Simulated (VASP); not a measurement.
Set up this calculation in VASP 6.6.1, as the native input.

```
Task                   : relaxation of cell and atoms
Functional             : PBE
Dispersion             : D3(BJ)
Potentials or basis    : VASP PAW PBE potentials, release 64 (Bi_d, Se)
Cutoff                 : 600 eV
k mesh                 : 12 × 12 × 12
Occupations            : gaussian, width 0.1 eV
Spin                   : no spin polarisation
Dipole correction      : no
Further INCAR settings : ALGO = Fast; EDIFF = 1e-07; IBRION = 2; EDIFFG = -0.005; NSW = 70; ISIF = 3
```

The structure of BiSe lies in POSCAR:

```
BiSe
1.0
    0.0000000000      3.0812881166      3.0812881166
    3.0812881166      0.0000000000      3.0812881166
    3.0812881166      3.0812881166      0.0000000000
Bi Se
1 1
Direct
    0.0000000000      0.0000000000      0.0000000000
    0.5000000000      0.5000000000      0.5000000000
```

Measurements of this composition are mostly on another form, of space group No. 164.

One way to write it, as run:

INCAR

```
  PREC = Accurate
  ENCUT = 600
  EDIFF = 1E-7
  ISMEAR = 0
  SIGMA = 0.1
  LREAL = F
  LASPH = T
  NELM = 100
  ALGO = Fast
  ISIF = 3
  LWAVE = F
  LCHARG = F
  GGA = PE
  IVDW = 12
  IBRION = 2
  NSW = 70
  EDIFFG = -0.005
```

KPOINTS

```
regular mesh
0
Gamma
  12 12 12
```

Potentials or basis: VASP PAW PBE potentials, release 64 (Bi_d, Se).

Command:

```console
$ cat potpaw_PBE.64/Bi_d/POTCAR potpaw_PBE.64/Se/POTCAR > POTCAR
$ mpirun -np 1 vasp_std > vasp.out
```

Results of the run:

The relaxed volume is 28.07 Å³/atom and the relaxed cell is a = 4.298 Å, b = 4.298 Å, c = 4.298 Å, α = 60.00°, β = 60.00°, γ = 60.00°. The space group after relaxing (to 0.05 Å) is Fm-3m (No. 225). The energy gained by relaxing is 9.0 meV/atom, the ionic steps are 3 and the pressure after relaxing is 0.0 GPa. The band gap on the k mesh is none (metal or under the smearing width) and the dispersion energy per atom is -0.431 eV.

Caveat: spin-orbit coupling is left out, which moves the levels of the heavy elements; pairwise dispersion overbinds metals, which lowers pressure and volume.

Wall time 2.5 min on 1 thread of Intel(R) Xeon(R) Platinum 8488C (Sapphire Rapids), on a shared host, peak memory 0.28 GiB.
